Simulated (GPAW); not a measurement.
**BaO: dielectric tensor with LDA**

The system is BaO.

```
Ba O
1.0
     0.00000    2.75000    2.75000
     2.75000    0.00000    2.75000
     2.75000    2.75000    0.00000
Ba O
1 1
Direct
  0.00000 0.00000 0.00000
  0.50000 0.50000 0.50000
```

| Item | Value |
| --- | --- |
| Program | GPAW 26.7.0 |
| Task | dielectric tensor |
| Functional | LDA |
| Potentials or basis | the program's PAW data sets (release 1.2.1) made for this functional |
| Cutoff | 600 eV |
| Basis | pw |
| k mesh | 7 × 7 × 7 |
| Occupations | fermi-dirac, width 0.001 eV |
| Spin | no spin polarisation |
| Response ecut | 80 eV |
| Maxiter | 150 |
| Response k mesh | 21 × 21 × 21 |
| Response bands | 28 |
| Kernels | ["RPA", "Bootstrap", "LR0.1"] |
| Coarser k mesh | 15 × 15 × 15 |

The band gap on the k mesh is 1.93 eV, indirect (least direct gap 2.11 eV) and the electronic dielectric tensor (diagonal) is 4.17.

Electronic dielectric tensor:
```
4.17 0.00 0.00
0.00 4.17 0.00
0.00 0.00 4.17
```

It took 7.7 min on 1 thread of Arm Neoverse V1 (shared host), peak memory 0.78 GiB.

Caveat: the long-wavelength limit can be off by a per cent or two; spin-orbit coupling is left out, which moves the levels of the heavy elements; an odd mesh through Γ misses points on the zone boundary, where band edges often lie. LDA gaps usually lie below the measured ones, often by a third to a half.
